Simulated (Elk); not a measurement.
Zr: the change of interstitial charge with volume per atom

Results calculated with Elk 11.2.3 patched, not measured. All-electron APW+lo DFT of a crystal at fixed atoms; charges and moments inside the muffin-tin spheres and between them, moments signed along the start.

Cell of the first row (space group Im-3m, No. 229):
```
cell vectors (Å)
  -1.7666     1.7666     1.7666
   1.7666    -1.7666     1.7666
   1.7666     1.7666    -1.7666
atoms (fractions of the cell vectors)
Zr  0.00000  0.00000  0.00000
```

Settings of every row: method all-electron APW+lo; functional PBE; relativity scalar; k mesh 13x13x13; filling fermi-dirac; smearing width 0.0544 eV; radius times cutoff 8; density cutoff 16 1/bohr; wave l max 10; potential l max 7; inner l max 3; radial mesh scale 2; empty states per atom 8; radial step 4; loop limit 120; point nuclei yes; added local orbitals none.

Atom:
| element | start moment (sign of the seed field) | sphere radius (Å) |
| --- | --- | --- |
| Zr | 0 | 1.3759 |

Limits: the cell comes from a prototype or a list of computed structures and needn't be the stable phase.

| row | volume per atom (Å³) | interstitial charge (electrons) |
| --- | --- | --- |
| 1 | 22.055 | 1.9454 |
| 2 | 22.296 | 1.9622 |
| 3 | 22.77 | 1.9941 |
| 4 | 22.974 | 2.0073 |
| 5 | 23.245 | 2.0244 |
| 6 | 23.482 | 2.0389 |
| 7 | 23.719 | 2.0531 |
| 8 | 23.956 | 2.0669 |
| 9 | 24.193 | ? |
| 10 | 24.668 | 2.1060 |
| 11 | 25.142 | 2.1303 |

Question: what interstitial charge should row 9 give?

Worked fit of interstitial charge. Take t = volume per atom − 23, in Å³. The shown rows have t = -0.945, -0.704, -0.23, -0.026, 0.245, 0.482, 0.719, 0.956, 1.668, 2.142. Least squares give interstitial charge = 2.00891 + 0.063936 × t − 0.003407 × t² electrons; a straight line predicts inner rows, each left out in turn, worse (root mean square 0.0027 against 6e-05 electrons). The rows lie off it by 0.0000, 0.0000, 0.0001, 0.0001, 0.0000, 0.0000, 0.0000, 0.0000, -0.0001, 0.0001. The withheld row has t = 1.193, so the fit gives 2.00891 + 0.063936 × (1.193) − 0.003407 × (1.193)² = 2.0803 electrons.

The calculation gave 2.0803 electrons. The fit meets it to the printed digit.

Time and hardware: 11 timed runs behind this took 14 to 23 s of wall time each (median 19 s), on one thread of Arm Neoverse N1 or Arm Neoverse V1 (where recorded). Launch command of the longest: `OMP_NUM_THREADS=1 elk`. Some hosts were shared, so the times are rough.
